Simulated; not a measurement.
Al₂O₃: ideal shear of a crystal plane

Computed with DFT r2SCAN, scalar-relativistic, plane waves, PAW. The runs took a 500 eV cutoff, a Γ-centred 7×5×3 mesh and Gaussian smearing (0.05 eV). No spin polarisation. Energies are free energies at this smearing, counted from the undisturbed cell; pressure is positive in compression.

Reference structure (relaxed at this level; this form isn't the usual structure):

```
Al O
1.0
     0.00000    0.00000   -2.99543
    -4.62895    0.00000    0.00000
     0.00000    9.60880    0.00000
Al O
4 6
Direct
  0.50000 0.58504 0.91540
  0.50000 0.41496 0.25380
  0.00000 0.08504 0.75380
  0.00000 0.91496 0.41540
  0.50000 0.26735 0.80720
  0.00000 0.00000 0.58460
  0.00000 0.23265 0.30720
  0.00000 0.76735 0.86200
  0.50000 0.73265 0.36200
  0.50000 0.50000 0.08460
```

The cut lies on the cell's a–b face, a (0 1 0) plane (indices in the standard cell, whose axes needn't be the Cartesian ones shown) of area 13.87 Å², between layers 1.63 Å apart. Vector c is tilted by f times 1·a − 1·b (length 5.514 Å) with the atoms' Cartesian places fixed: one unrelaxed fault a cell. The traction is dγ/du, the slope of γ against the slip u in Å.

| f | γ (mJ/m²) | traction (GPa) |
| --- | --- | --- |
| 0.0000 | 0 | 0.0 |
| 0.0833 | 386 | 18.0 |
| 0.1667 | 1562 | 30.7 |
| 0.2500 | 2974 | 28.9 |
| 0.3333 | 4119 | 20.6 |
| 0.4167 | 4854 | 11.2 |
| 0.5000 | 5134 | 0.4 |
| 0.5833 | 4798 | -15.6 |
| 0.6667 | 3693 | -31.6 |
| 0.7500 | 2092 | -34.8 |
| 0.8333 | 785 | -20.2 |
| 0.9167 | 197 | -7.5 |

Read off the first barrier and the stress needed to climb it, and compare with Frenkel's sinusoid.

The first sampled maximum lies at f = 0.500, a slip of 2.76 Å, with γ ≈ 5134 mJ/m², which stands in for the unstable fault energy γ_us, and the steepest sampled slope before it is 30.7 GPa. A sinusoid γ = γ_us sin²(πu/λ) with its maximum there has λ = 5.51 Å and a largest slope πγ_us/λ = 29.3 GPa (1 mJ/m² per Å = 0.01 GPa).

Is there a metastable fault on this line?

Apart from points where γ returns to about zero, no local minimum shows among the samples, so at this sampling the line offers no fault for a dislocation to split on; a fault can still lie off the line.

The cut is rigid; relaxing the faces lowers these energies and usually the stresses.

The gap closes along the scan, which can put kinks into the curve.

Cost: 12 runs of about 9.6 core-minutes in all, on Arm Neoverse V2 (shared hosts).